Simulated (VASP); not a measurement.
## GaAs: single point with PBE

The system is GaAs.

```xyz
4
Lattice="3.9936 0.0000 0.0000 -1.9968 3.4586 0.0000 0.0000 0.0000 6.5861" Properties=species:S:1:pos:R:3 pbc="T T T"
As    1.9968    1.1529    5.7564
As    0.0000    2.3057    2.4633
Ga    1.9968    1.1529    3.2929
Ga    0.0000    2.3057    6.5860
```

Measurements of this composition are mostly on another form, of space group No. 216.

```
Program             : VASP 6.6.1
Task                : single point
Functional          : PBE
Potentials or basis : VASP PAW PBE potentials, release 64 (As, Ga_d)
Cutoff              : 520 eV
k mesh              : 8 × 8 × 4
Occupations         : gaussian, width 0.03 eV
Spin                : no spin polarisation
```

```yaml
Pressure: 2.9 GPa
Largest_force: 0.015 eV/Å
Band_gap_on_the_k_mesh: 0.47 eV, direct
```

Forces in eV/Å, atoms in the order of the input:
```
As   0.000  0.000 -0.015
As   0.000  0.000 -0.015
Ga   0.000  0.000  0.015
Ga   0.000  0.000  0.015
```

Stress tensor (GPa, compression positive):
```
2.95 0.00 0.00
0.00 2.95 0.00
0.00 0.00 2.84
```

Levels at points of the mesh, in eV from the valence-band top:
| k point | band 15 | band 16 | band 17 | band 18 | band 19 | band 20 | band 21 | band 22 |
| --- | --- | --- | --- | --- | --- | --- | --- | --- |
| (0.00, 0.00, 0.00) | -1.25 | -0.18 | 0.00 | 0.00 | 0.47 | 0.71 | 3.48 | 3.48 |
| (0.50, 0.00, 0.00) | -4.11 | -2.72 | -2.42 | -1.22 | 1.32 | 2.29 | 3.79 | 4.55 |
| (0.00, 0.00, 0.50) | -0.71 | -0.71 | -0.71 | -0.71 | 1.43 | 1.43 | 4.29 | 4.29 |
| (0.50, 0.00, 0.50) | -2.21 | -2.21 | -2.09 | -2.09 | 1.28 | 1.28 | 2.91 | 2.91 |

Run time: 48 s on 1 thread of Intel(R) Xeon(R) Platinum 8375C CPU @ 2.90GHz (Ice Lake), on a shared host, peak memory 0.23 GiB.

A k mesh can miss the band edges. As with any semilocal functional, this PBE gap is likely too small.
